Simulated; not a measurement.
**Ga2AsP: convergence and cost**

The task here is to estimate one member of a computed series from the others.

Method: DFT r2SCAN, scalar-relativistic, plane waves, PAW.

2 further runs of the same task are left out: 1 that didn't finish, 1 set aside as unsound or not needed. Runs told in other sessions of the task aren't counted.

## The starting structure

It takes space group R3m (No. 160, trigonal). Conventional cell: a = 3.930 Å, b = 3.930 Å, c = 19.252 Å, α = 90.00°, β = 90.00°, γ = 120.00°. Ga (site symmetry 3m) is surrounded by 3 P at 2.39 Å and 1 As at 2.45 Å. Ga (site symmetry 3m) has 1 P at 2.36 Å and 3 As at 2.42 Å in its first shell of neighbours. P (site symmetry 3m) has 4 Ga at 2.36 to 2.39 Å in its first shell of neighbours. As (site symmetry 3m) has 4 Ga at 2.42 to 2.45 Å in its first shell of neighbours.

Coordinates:

```xyz
4
Lattice="1.9651 1.1346 6.4173 -1.9651 1.1346 6.4173 0.0000 -2.2691 6.4173" Properties=species:S:1:pos:R:3 pbc="T T T"
Ga    0.0000    0.0000   19.2047
Ga    0.0000    0.0000    9.6739
P     0.0000    0.0000   12.0328
As    0.0000    0.0000    2.4052
```

The structure comes from the Materials Project (structure only); it is used as listed.

## The base input

Input file input.yaml:

```yaml
crystal:
  lattice:
    - [1.965109438, 1.134556463, 6.4172648725]
    - [-1.965109438, 1.134556463, 6.4172648725]
    - [0.0, -2.2691129261, 6.4172648725]
  atoms:
    - { symbol: Ga, position: [0.9975557, 0.9975557, 0.9975557] }
    - { symbol: Ga, position: [0.50249104, 0.50249104, 0.50249104] }
    - { symbol: P, position: [0.62501978, 0.62501978, 0.62501978] }
    - { symbol: As, position: [0.12493347, 0.12493347, 0.12493347] }
basis:
  ecutwfc: 500
kpoints:
  mp_grid: { grid: [12, 12, 12] }
hamiltonian:
  xc: r2scan
scf:
  occupations: { method: gaussian, width: 0.02 }
output:
  forces: true
  stress: true
  eigenvalues: true
  populations: true
  write_density: true
  write_potential: true
  elf: true
  volumetric_format: npy
```

It was run beforehand and gave: -3301.5509 eV/atom at zero smearing, pressure 0.02 GPa, largest force 0.017 eV/Å, gap on the mesh 1.46 eV, in 7 SCF cycles and 4 min.

Set-up of the first run:

Input file input.yaml:

```yaml
crystal:
  lattice:
    - [1.965109438, 1.134556463, 6.4172648725]
    - [-1.965109438, 1.134556463, 6.4172648725]
    - [0.0, -2.2691129261, 6.4172648725]
  atoms:
    - { symbol: Ga, position: [0.9975557, 0.9975557, 0.9975557] }
    - { symbol: Ga, position: [0.50249104, 0.50249104, 0.50249104] }
    - { symbol: P, position: [0.62501978, 0.62501978, 0.62501978] }
    - { symbol: As, position: [0.12493347, 0.12493347, 0.12493347] }
basis:
  ecutwfc: 150
kpoints:
  mp_grid: { grid: [12, 12, 12] }
hamiltonian:
  xc: r2scan
scf:
  occupations: { method: gaussian, width: 0.02 }
output:
  forces: true
  stress: true
  eigenvalues: true
```

On the command line:

```bash
$ dft run input.yaml --threads 1 --pin off --max-ram 2560MiB --backend cpu --events-out ev --progress --plain --runs-dir out
```

Among the steps run: Plane-wave cutoff set to 150 eV; Plane-wave cutoff: 200 eV; Plane-wave cutoff set to 250 eV; Plane-wave cutoff: 300 eV; Plane-wave cutoff: 350 eV; Plane-wave cutoff set to 380 eV; Plane-wave cutoff: 460 eV; Plane-wave cutoff set to 520 eV; Plane-wave cutoff set to 600 eV; Plane-wave cutoff: 700 eV; Plane-wave cutoff: 850 eV.

One of the session's tables, all rows but one given; the rest of the session is left out.

It belongs to the step «The sweep of the plane-wave cutoff side by side». 

| cutoff (eV) | ΔE (meV/atom) | pressure (GPa) | largest change of a force component (eV/Å) | gap on the mesh (eV) |
| --- | --- | --- | --- | --- |
| 150 | 25641 | -8.44 | 0.711 | 0.592 |
| 200 | 5655 | -0.97 | 0.055 | 1.392 |
| 250 | 865 | 0.93 | 0.043 | 1.484 |
| 300 | 84.9 | -0.02 | 0.006 | 1.471 |
| 350 | 9.08 | 0.05 | 0.001 | 1.462 |
| 380 | ? | ? | ? | ? |
| 460 | 1.95 | 0.02 | 0.000 | 1.462 |
| 500 | 1.06 | 0.02 | 0.000 | 1.462 |
| 520 | 0.78 | 0.02 | 0.000 | 1.462 |
| 600 | 0.32 | 0.02 | 0.000 | 1.462 |
| 700 | 0.18 | 0.02 | 0.000 | 1.462 |
| 850 | 0.00 | 0.02 | 0.000 | 1.462 |

Q: Estimate the row for cutoff (eV) = 380 from the others.

Worked estimate for «ΔE (meV/atom)». A straight line through the neighbours (350, 9.08) and (460, 1.95) gives 9.08 + (1.95 − 9.08) × (380 − 350) / (460 − 350) = 7.14; a parabola fitted to 4 rows on both sides gives -1.14.

**Answer.** ΔE (meV/atom): 4.70; pressure (GPa): 0.04; largest change of a force component (eV/Å): 0.000; gap on the mesh (eV): 1.461. In «ΔE (meV/atom)» the line misses by +2.44 and the parabola by -5.84. Between these rows the values bend or scatter more than so simple an estimate can follow.

Caveats from the session: The settings are coarse, so take the values as rough. Warnings in the runs' records: cutoff below recommended.

Run times: 12 of the runs behind this (r2SCAN single point; inputs of 4 atoms) took 36 s to 7 min of wall time each (median 1.9 min), on one thread of Intel Xeon at 2.5 GHz (Skylake/Cascade Lake). The hosts were shared, so the times are rough. The program was a development build.
